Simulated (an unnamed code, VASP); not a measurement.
**Two plane-wave programs on BP**

```
B P
1.0
     3.23200    0.00000    0.00000
    -1.61600    2.79899    0.00000
     0.00000    0.00000    5.14805
B P
2 2
Direct
  0.66667 0.33333 0.50041
  0.33333 0.66667 0.00041
  0.66667 0.33333 0.87459
  0.33333 0.66667 0.37459
```

Alike in both runs: task single point; functional PBE; k mesh 12 × 12 × 6; occupations gaussian, width 0.05 eV; no spin polarisation.

|  | VASP | unnamed code |
| --- | --- | --- |
| version | VASP 6.6.1 | unnamed code |
| potentials or method | VASP PAW PBE potentials, release 64 (B, P) | scalar-relativistic, plane waves, PAW |
| plane-wave cutoff (eV) | 520 | 420 |
| valence electrons in the cell | 16 | 16 |

The unnamed code gave:

- gap on the k mesh at the Fermi level (eV): 0.88
- least direct gap on the mesh (eV): 2.40
- pressure (GPa): 2.2
- largest component of the traceless stress (GPa): 13.01
- rms of the force components (eV/Å): 0.218

What did VASP give for the same quantities?

gap on the k mesh at the Fermi level (eV): 0.87; least direct gap on the mesh (eV): 2.39; pressure (GPa): 1.9; largest component of the traceless stress (GPa): 13.02; rms of the force components (eV/Å): 0.216.

Atom by atom the forces differ by 0.002 eV/Å (rms over components). The functional is the same, so the differences come from potentials, cutoffs and numerics.

A k mesh can miss the band edges. Expect the measured gap to be larger: semilocal functionals such as PBE lack the derivative discontinuity.
